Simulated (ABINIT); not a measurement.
# HfS2 (P-3m1) in ABINIT: band structure with r2SCAN

Aim: the band structure of HfS2 with r2SCAN.

Everything below comes from runs of ABINIT 10.8.3 (patched build). Logs are shortened: lines on timing, memory, paths and dates and some standing lists are left out, and cuts for length are marked. The log counts tension as positive stress, the text compression.

**What was measured.**

From “Stress-Tuned Optical Transitions in Layered 1T-MX2 (M=Hf, Zr, Sn; X=S, Se) Crystals”, 2022, pmc:9565717, for a bulk crystal of HfS2: band gap 1.96 eV (indirect).

How close the calculation comes is told below.

## 1. The crystal as given

The structure is trigonal, space group P-3m1 (No. 164). The conventional cell has a = 3.640 Å, b = 3.640 Å, c = 6.056 Å, α = 90.00°, β = 90.00°, γ = 120.00°. Hf (site symmetry -3m) is surrounded by 6 S at 2.54 Å. Around S (site symmetry 3m) lie 3 Hf at 2.54 Å.

The cell is a database's computed one.

## 2. Band structure, r2SCAN

Input file run.abi:

```
# Datasets: ground state, then fixed potential
ndtset 2

# Pseudopotentials
pp_dirpath "./"
pseudos "Hf.GGA_PBE-JTH.xml, S.GGA_PBE-JTH.xml"

# Structure
acell 3*1.0 Angstrom
rprim
     3.6396641800     0.0000000000     0.0000000000
    -1.8198320900     3.1520416411     0.0000000000
     0.0000000000     0.0000000000     6.0555624700
ntypat 2
znucl 72 16
natom 3
typat 1 2 2
xred
     0.0000000000     0.0000000000     0.0000000000
     0.3333333333     0.6666666667     0.2360479500
     0.6666666667     0.3333333333     0.7639520500

# Plane-wave basis
ecut 653.073270 eV
pawecutdg 46.0

# Exchange and correlation
ixc -497498
usekden 1
pawxcdev 0

# Bands and occupations
occopt 3
tsmear 0.05 eV

# SCF cycle
nstep 100

# Output
iomode 3
prtwf 0
prteig 0
prtebands 0
prtden1 1
prtkden1 1

# Dataset 1
kptopt1 1
ngkpt1 8 8 5
nshiftk1 1
shiftk1 0.0 0.0 0.0
nband1 16
tolvrs1 1.0e-7

# Dataset 2: bands along G-M-K-G-A-L-H-A
iscf2 -2
getden2 1
getkden2 1
nband2 22
nbdbuf2 4
tolwfr2 1.0e-11
kptopt2 -7
ndivsm2 5
prteig2 1
prtvol2 -3
kptbounds2
     0.0000000000     0.0000000000     0.0000000000
     0.5000000000     0.0000000000     0.0000000000
     0.3333333333     0.3333333333     0.0000000000
     0.0000000000     0.0000000000     0.0000000000
     0.0000000000     0.0000000000     0.5000000000
     0.5000000000     0.0000000000     0.5000000000
     0.3333333333     0.3333333333     0.5000000000
     0.0000000000     0.0000000000     0.5000000000
```

Potentials or basis: JTH PAW PBE v2.0.

Command:

```console
$ abinit run.abi > log 2>&1
```

run.abo:

```text
.Version 10.8.3 of ABINIT
 DATASET    1 : space group P-3 m 1 (#164); Bravais hP (primitive hexag.)
================================================================================
 Values of the parameters that define the memory need for DATASET  1.
     intxc =       0    ionmov =       0      iscf =      17    lmnmax =      18
     lnmax =       6     mgfft =      54  mpssoang =       3    mqgrid =    3494
     natom =       3  nloc_mem =       2    nspden =       1   nspinor =       1
    nsppol =       1      nsym =      12    n1xccc =       1    ntypat =       2
    occopt =       3   xclevel =       2
       mpw =        2660          nfft =       55296          nkpt =          40
 PAW method is used; the additional fine FFT grid is defined by:
   mgfftf=        72    nfftf =    145800
================================================================================
================================================================================

 DATASET    2 : space group P-3 m 1 (#164); Bravais hP (primitive hexag.)
================================================================================
 Values of the parameters that define the memory need for DATASET  2.
     intxc =       0    ionmov =       0      iscf =      -2    lmnmax =      18
     lnmax =       6     mgfft =      54  mpssoang =       3    mqgrid =    3494
     natom =       3  nloc_mem =       2    nspden =       1   nspinor =       1
    nsppol =       1      nsym =      12    n1xccc =       1    ntypat =       2
    occopt =       3   xclevel =       2
       mpw =        2660          nfft =       55296          nkpt =          60
 PAW method is used; the additional fine FFT grid is defined by:
   mgfftf=        72    nfftf =    145800
================================================================================
================================================================================

--------------------------------------------------------------------------------
------------- Echo of variables that govern the present computation ------------
--------------------------------------------------------------------------------
 -outvars: echo values of preprocessed input variables --------
            acell      1.8897261259E+00  1.8897261259E+00  1.8897261259E+00 Bohr
              amu      1.78490000E+02  3.20660000E+01
             ecut      2.40000000E+01 Hartree
           getden1          0
           getden2          1
          getkden1          0
          getkden2          1
             iscf1         17
             iscf2         -2
              ixc     -497498
           jdtset        1    2
           kptopt1          1
           kptopt2         -7
         kptrlatt        8    0    0      0    8    0      0    0    5
          kptrlen1     5.50237479E+01
          kptrlen2     3.00000000E+01
            natom           3
            nband1         16
            nband2         22
           nbdbuf1          0
           nbdbuf2          4
           ndtset           2
           ndivsm1          0
           ndivsm2          5
            ngfft          32      32      54
          ngfftdg          45      45      72
             nkpt1         40
             nkpt2         60
            nstep         100
             nsym          12
           ntypat           2
           occopt           3
        pawecutdg      4.60000000E+01 Hartree
         pawxcdev           0
        prtebands           0
           prteig1          0
           prteig2          1
          prtkden           1
           prtvol1          0
           prtvol2         -3
            prtwf           0
            rprim      3.6396641800E+00  0.0000000000E+00  0.0000000000E+00
                      -1.8198320900E+00  3.1520416411E+00  0.0000000000E+00
                       0.0000000000E+00  0.0000000000E+00  6.0555624700E+00
           shiftk1     0.00000000E+00  0.00000000E+00  0.00000000E+00
           shiftk2     5.00000000E-01  5.00000000E-01  5.00000000E-01
          spgroup         164
           tolvrs1     1.00000000E-07
           tolvrs2     0.00000000E+00
           tolwfr1     0.00000000E+00
           tolwfr2     1.00000000E-11
           tsmear      1.83746611E-03 Hartree
            typat      1  2  2
          usekden           1
           useylm           1
           xangst      0.0000000000E+00  0.0000000000E+00  0.0000000000E+00
                      -4.5901713174E-16  2.1013610941E+00  1.4294031071E+00
                       1.8198320900E+00  1.0506805470E+00  4.6261593629E+00
            xcart      0.0000000000E+00  0.0000000000E+00  0.0000000000E+00
                      -8.6741666610E-16  3.9709969594E+00  2.7011803960E+00
                       3.4389842452E+00  1.9854984797E+00  8.7421742106E+00
[... 260 lines left out ...]
  5.15E-12  7.34E-12  4.80E-12  6.50E-12  2.63E-12  7.62E-12  3.75E-12  6.89E-12
  8.33E-12  3.82E-12  5.69E-12  2.07E-10  2.95E-09  5.17E-05
 -2.3130E+00 -1.1346E+00 -1.1305E+00 -1.1305E+00 -4.6435E-01 -4.0204E-01
 -1.3606E-01 -7.1549E-02 -7.1549E-02  3.0951E-02  3.1063E-02  3.1063E-02
  1.2025E-01  1.2025E-01  1.4753E-01  2.5114E-01  2.5114E-01  2.6439E-01
  2.7209E-01  4.0792E-01  4.0792E-01  4.9210E-01
 Non-SCF case, kpt    2 (  0.05000  0.00000  0.00000), residuals and eigenvalues=
  9.06E-12  4.33E-12  4.85E-12  3.27E-12  5.89E-12  7.98E-12  2.77E-12  5.23E-12
  6.14E-12  4.65E-12  7.83E-12  2.85E-12  8.37E-12  5.21E-12  4.67E-12  5.41E-12
[... 455 lines left out ...]
  5.34E-12  2.68E-12  4.48E-12  3.63E-12  3.43E-12  4.71E-12  4.04E-12  4.69E-12
  7.61E-12  5.34E-12  1.26E-11  1.70E-09  1.49E-08  1.64E-08
 -2.3130E+00 -1.1345E+00 -1.1307E+00 -1.1305E+00 -4.5710E-01 -4.1237E-01
 -1.0013E-01 -7.5137E-02 -6.9953E-02 -2.1775E-02  2.0381E-02  2.4721E-02
  1.2051E-01  1.2263E-01  1.6142E-01  2.5422E-01  2.6139E-01  2.9350E-01
  3.3638E-01  3.9597E-01  4.0811E-01  4.1705E-01
 Non-SCF case, kpt   60 (  0.00000  0.00000  0.50000), residuals and eigenvalues=
  4.92E-12  8.37E-12  4.66E-12  6.34E-12  7.82E-12  3.93E-12  5.14E-12  4.83E-12
  3.53E-12  6.02E-12  7.39E-12  7.75E-12  5.33E-12  2.93E-12  8.13E-12  6.39E-12
  5.65E-12  3.40E-12  2.35E-11  4.12E-10  3.35E-10  1.47E-08
 -2.3130E+00 -1.1346E+00 -1.1305E+00 -1.1305E+00 -4.5831E-01 -4.1234E-01
 -1.0123E-01 -7.0556E-02 -7.0556E-02 -2.6844E-02  2.7733E-02  2.7733E-02
  1.1914E-01  1.1914E-01  1.5858E-01  2.6277E-01  2.6277E-01  2.8398E-01
  3.3395E-01  3.9307E-01  4.1208E-01  4.1208E-01

Result for kinetic energy density :

--------------------------------------------------------------------------------
 Total kinetic energy density [Ha/Bohr^3]
)     Maximum=    5.1705E-01  at reduced coord.    0.6667    0.3333    0.7778
)     Minimum=    6.3219E-04  at reduced coord.    0.0000    0.0000    0.5000
   Integrated=    1.4101E+01
--------------------------------------------------------------------------------

--- !ResultsGS
iteration_state: {dtset: 2, }
comment   : Summary of ground state results
lattice_vectors:
- [  6.8779685,   0.0000000,   0.0000000, ]
- [ -3.4389842,   5.9564954,   0.0000000, ]
- [  0.0000000,   0.0000000,  11.4433546, ]
lattice_lengths: [   6.87797,    6.87797,   11.44335, ]
lattice_angles: [ 90.000,  90.000, 120.000, ] # degrees, (23, 13, 12)
lattice_volume:   4.6881808E+02
convergence: {deltae:  0.000E+00, res2:  0.000E+00, residm:  9.988E-12, diffor:  0.000E+00, }
etotal    :  -2.56480674E+01
entropy   :   0.00000000E+00
fermie    :   6.15965916E-02
cartesian_stress_tensor: null
pressure_GPa: null
xred      :
- [  0.0000E+00,   0.0000E+00,   0.0000E+00, Hf]
- [  3.3333E-01,   6.6667E-01,   2.3605E-01,  S]
- [  6.6667E-01,   3.3333E-01,   7.6395E-01,  S]
cartesian_forces: null
force_length_stats: {min: null, max: null, mean: null, }
...

 Integrated electronic density in atomic spheres:
 ------------------------------------------------
 Atom  Sphere_radius  Integrated_density
    1        2.41119          9.37155431
    2        1.90380          3.60964191
    3        1.90380          3.60964191

================================================================================

 ----iterations are completed or convergence reached----

 Mean square residual over all n,k,spin=   57.290E-13; max=  99.885E-13
 reduced coordinates (array xred) for    3 atoms
       0.000000000000      0.000000000000      0.000000000000
       0.333333333333      0.666666666667      0.236047950000
       0.666666666667      0.333333333333      0.763952050000

 cartesian coordinates (angstrom) at end:
    1      0.00000000000000     0.00000000000000     0.00000000000000
    2     -0.00000000000000     2.10136109406667     1.42940310714044
    3      1.81983209000000     1.05068054703333     4.62615936285956
 length scales=  1.889726125908  1.889726125908  1.889726125908 bohr
              =  1.000000000000  1.000000000000  1.000000000000 angstroms
 Eigenvalues (hartree) for nkpt=  60  k points:
 kpt#   1, nband= 22, wtk=  1.00000, kpt=  0.0000  0.0000  0.0000 (reduced coord)
  -2.31301   -1.13456   -1.13046   -1.13046   -0.46435   -0.40204   -0.13606   -0.07155
  -0.07155    0.03095    0.03106    0.03106    0.12025    0.12025    0.14753    0.25114
   0.25114    0.26439    0.27209    0.40792    0.40792    0.49210
 kpt#   2, nband= 22, wtk=  1.00000, kpt=  0.0500  0.0000  0.0000 (reduced coord)
  -2.31300   -1.13452   -1.13064   -1.13050   -0.46325   -0.40223   -0.13474   -0.07303
  -0.07097    0.02378    0.02824    0.03179    0.12131    0.12376    0.14891    0.24446
   0.25059    0.26906    0.28304    0.40604    0.41185    0.48723
 kpt#   3, nband= 22, wtk=  1.00000, kpt=  0.1000  0.0000  0.0000 (reduced coord)
  -2.31298   -1.13442   -1.13115   -1.13061   -0.46000   -0.40278   -0.13083   -0.07680
  -0.06931    0.00561    0.02116    0.03319    0.12162    0.13277    0.15345    0.23680
   0.24954    0.28212    0.30338    0.40185    0.42304    0.47048
 kpt#   4, nband= 22, wtk=  1.00000, kpt=  0.1500  0.0000  0.0000 (reduced coord)
  -2.31296   -1.13426   -1.13195   -1.13079   -0.45482   -0.40363   -0.12461   -0.08144
  -0.06687   -0.01756    0.01231    0.03273    0.11898    0.14442    0.16057    0.23436
   0.24930    0.30094    0.32551    0.39903    0.43995    0.44422
 kpt#   5, nband= 22, wtk=  1.00000, kpt=  0.2000  0.0000  0.0000 (reduced coord)
[... 209 lines left out ...]
  -0.06667   -0.01633   -0.00178    0.00515    0.12919    0.13279    0.18110    0.23159
   0.25011    0.33434    0.35301    0.39102    0.40043    0.45855
 kpt#  58, nband= 22, wtk=  1.00000, kpt=  0.0606  0.0606  0.5000 (reduced coord)
  -2.31298   -1.13441   -1.13121   -1.13064   -0.45358   -0.41248   -0.09701   -0.08440
  -0.06838   -0.01140    0.00319    0.01648    0.12426    0.12862    0.16970    0.24107
   0.25709    0.31183    0.34344    0.39917    0.39917    0.43437
 kpt#  59, nband= 22, wtk=  1.00000, kpt=  0.0303  0.0303  0.5000 (reduced coord)
  -2.31300   -1.13452   -1.13066   -1.13050   -0.45710   -0.41237   -0.10013   -0.07514
  -0.06995   -0.02177    0.02038    0.02472    0.12051    0.12263    0.16142    0.25422
   0.26139    0.29350    0.33638    0.39597    0.40811    0.41705
 kpt#  60, nband= 22, wtk=  1.00000, kpt=  0.0000  0.0000  0.5000 (reduced coord)
  -2.31301   -1.13456   -1.13046   -1.13046   -0.45831   -0.41234   -0.10123   -0.07056
  -0.07056   -0.02684    0.02773    0.02773    0.11914    0.11914    0.15858    0.26277
   0.26277    0.28398    0.33395    0.39307    0.41208    0.41208

== END DATASET(S) ==============================================================
================================================================================

 -outvars: echo values of variables after computation  --------
            acell      1.8897261259E+00  1.8897261259E+00  1.8897261259E+00 Bohr
           etotal1    -2.5648067396E+01
            fcart1    -2.0879383997E-28  8.4383025801E-28 -0.0000000000E+00
                      -8.3517535990E-28  4.8218871886E-28  1.0919127425E-04
                       1.0439691999E-27 -1.3260189769E-27 -1.0919127425E-04
            rprim      3.6396641800E+00  0.0000000000E+00  0.0000000000E+00
                      -1.8198320900E+00  3.1520416411E+00  0.0000000000E+00
                       0.0000000000E+00  0.0000000000E+00  6.0555624700E+00
           strten1    -1.8320368057E-05 -1.8320367891E-05 -1.8823827711E-05
                       0.0000000000E+00  0.0000000000E+00  0.0000000000E+00
           xangst      0.0000000000E+00  0.0000000000E+00  0.0000000000E+00
                      -4.5901713174E-16  2.1013610941E+00  1.4294031071E+00
                       1.8198320900E+00  1.0506805470E+00  4.6261593629E+00
             xred      0.0000000000E+00  0.0000000000E+00  0.0000000000E+00
                       3.3333333333E-01  6.6666666667E-01  2.3604795000E-01
                       6.6666666667E-01  3.3333333333E-01  7.6395205000E-01
 Calculation completed.
```

Wall time 3.9 min (1 thread of Intel Xeon 6975P-C (Granite Rapids), shared host); peak memory 0.22 GiB.

Results:

```
Free energy                                           : -697.9195 eV
Pressure                                              : 0.5 GPa
Largest force                                         : 0.006 eV/Å
Band gap on the k mesh                                : 1.54 eV, indirect (least direct gap 2.28 eV)
Band gap along the path                               : 1.52 eV, indirect (least direct gap 2.34 eV)
Valence electrons inside the program's atomic spheres : Hf 9.37; S 3.61
```

Forces on the atoms (eV/Å):
```
Hf   0.000  0.000  0.000
S    0.000  0.000  0.006
S    0.000  0.000 -0.006
```

Levels at the corners of the path, in eV from the valence-band top:
```csv
point,band 8,band 9,band 10,band 11,band 12,band 13,band 14,band 15,band 16,band 17
Γ,-2.85,-2.85,-0.06,-0.06,-0.06,2.37,2.37,3.11,5.93,5.93
M,-2.93,-2.53,-2.40,-1.80,-1.31,1.67,4.46,4.51,6.82,6.82
K,-3.52,-3.52,-2.07,-2.07,-1.68,3.00,4.13,4.13,6.08,6.08
Γ,-2.85,-2.85,-0.06,-0.06,-0.06,2.37,2.37,3.11,5.93,5.93
A,-2.83,-2.83,-1.64,-0.15,-0.15,2.34,2.34,3.41,6.24,6.24
L,-3.40,-2.64,-2.31,-1.13,-0.93,1.52,4.44,4.55,6.36,6.39
H,-3.67,-3.67,-2.09,-1.80,-1.80,3.18,3.85,3.85,6.57,6.57
A,-2.83,-2.83,-1.64,-0.15,-0.15,2.34,2.34,3.41,6.24,6.24
```

Caveat: totals of a meta-GGA on PAW files have another zero than those of a GGA; the PAW data sets were made with another functional, which shifts forces and pressure a little; spin-orbit coupling is left out, which moves the levels of the heavy elements.

## 3. Against experiment

Step 2. Against the measured gap of HfS2, 1.96 eV (indirect; quoted in “Stress-Tuned Optical Transitions in Layered 1T-MX2 (M=Hf, Zr, Sn; X=S, Se) Crystals”, 2022, pmc:9565717), the calculated 1.52 eV is off by -0.44 eV. Spin-orbit coupling on Hf is left out. The value is that of r2SCAN, without temperature or zero-point motion. The cell is a database's relaxed one, not the measured one, which moves gaps too.
